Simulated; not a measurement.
A 4-atom cell of Li3Sb started from a crystallographic database, relaxed with r2SCAN in a plane-wave code. The symmetry is Fm-3m (No. 225, cubic); a = 6.543 Å in the conventional setting, 17.51 Å³ an atom. Around Li lie 4 Li at 2.83 Å and 4 Sb at 2.83 Å; around Li lie 8 Li at 2.83 Å and 6 Sb at 3.27 Å; around Sb lie 14 Li at 2.83–3.27 Å.

The axes x, y and z are those of this cell:
```
Li Sb
1.0
     0.00000    3.27146    3.27146
     3.27146    0.00000    3.27146
     3.27146    3.27146    0.00000
Li Sb
3 1
Cartesian
  1.6357 1.6357 1.6357
  4.9072 4.9072 4.9072
  3.2715 3.2715 3.2715
  0.0000 0.0000 0.0000
```

Unstrained: The PBE gap is indirect, 0.709 eV (Γ–K (0.19 of the way from Γ) to X), below the direct gap of 2.309 eV at Γ. With r2SCAN the valence top lies at Γ–K (0.19 of the way from Γ) and the conduction bottom at X, 1.102 eV higher; the smallest vertical gap, at Γ, is 3.011 eV. HSE06 gives an indirect gap of 1.188 eV, from Γ–K (0.19 of the way from Γ) to X; the least direct gap is 3.043 eV at Γ. Meshes: PBE 8×8×8, r2SCAN 8×8×8, HSE06 6×6×6. Strains are changes of length per length. After each strain the atoms were relaxed again with r2SCAN in this cell and within any symmetry left, so distortions that break it or need a larger cell weren't tested; points keep the names that they have in the unstrained zone. Calculated for a static, non-magnetic cell.

Q: Apply isotropic -0.38 % on every length. How far does the gap move, against the unstrained cell?

A: PBE: the gap goes from 0.709 to 0.714 eV (+0.005 eV). r2SCAN: the gap goes from 1.102 to 1.107 eV (+0.005 eV). HSE06: the gap goes from 1.188 to 1.195 eV (+0.007 eV). The r2SCAN energy rises by 0.3 meV an atom.

Q: Apply biaxial +3.79 % in x and y, z held. How far does the gap move, against the unstrained cell?

A: PBE: the gap goes from 0.709 to 0.568 eV (-0.141 eV); the X points, equivalent before, split by 159 meV, and the conduction bottom lies at those like (1/2, 1/2, 0); the edges go from Γ–K (0.19) → X to Γ → X. r2SCAN: the gap goes from 1.102 to 0.951 eV (-0.151 eV); the X points, equivalent before, split by 174 meV, and the conduction bottom lies at those like (1/2, 1/2, 0); the edges go from Γ–K (0.19) → X to Γ → X. HSE06: the gap goes from 1.188 to 1.024 eV (-0.165 eV); the X points, equivalent before, split by 171 meV, and the conduction bottom lies at those like (1/2, 1/2, 0); the edges go from Γ–K (0.19) → X to Γ → X. The r2SCAN energy rises by 10.5 meV an atom.

Q: One strain changed the r2SCAN stress by xx -0.71, yy -1.29, zz -0.71 GPa (compression positive) and the gap by -0.065 eV (PBE), -0.067 eV (r2SCAN), -0.072 eV (HSE06). Which kind of strain was it, and roughly how large?

A: Uniaxial +2.91 % along y, other directions held. The pattern of the stress gives the kind; the size needs the stiffness, so it is an estimate.

Q: Estimate what uniaxial +1.17 % along x, other directions held does to the gap.

A: PBE: the gap goes from 0.709 to 0.683 eV (-0.026 eV); the edges go from Γ–K (0.19) → X to Γ–K (0.22) → X. r2SCAN: the gap goes from 1.102 to 1.075 eV (-0.027 eV); the edges go from Γ–K (0.19) → X to Γ–K (0.22) → X. HSE06: the gap goes from 1.188 to 1.159 eV (-0.029 eV); the edges go from Γ–K (0.19) → X to Γ–K (0.22) → X. The r2SCAN energy rises by 0.3 meV an atom.

No spin-orbit coupling is included; it can move band edges with weight on the heavy atoms by tenths of an eV.

Where an edge lies off the special points, it is a point of the mesh or the k point where a search put PBE's edge or least direct gap, reused for the other functionals, whose own edges may lie a little apart.

Wall times with 4 atoms in the input: PBE single point (5 runs), 0.9 to 1.8 s each; r2SCAN single point (5 runs), 2.1 to 3.7 s each; HSE06 single point (5 runs), 55 to 74 s each. They ran on 4 threads of Arm Neoverse V1. Launch command: `dft run input.yaml --threads 4 --pin off --max-ram 4608MiB --backend cpu --events-out ev --progress --plain --runs-dir out`. This isn't a like-for-like benchmark. The hosts were shared, so the times are rough. The program was a development build.
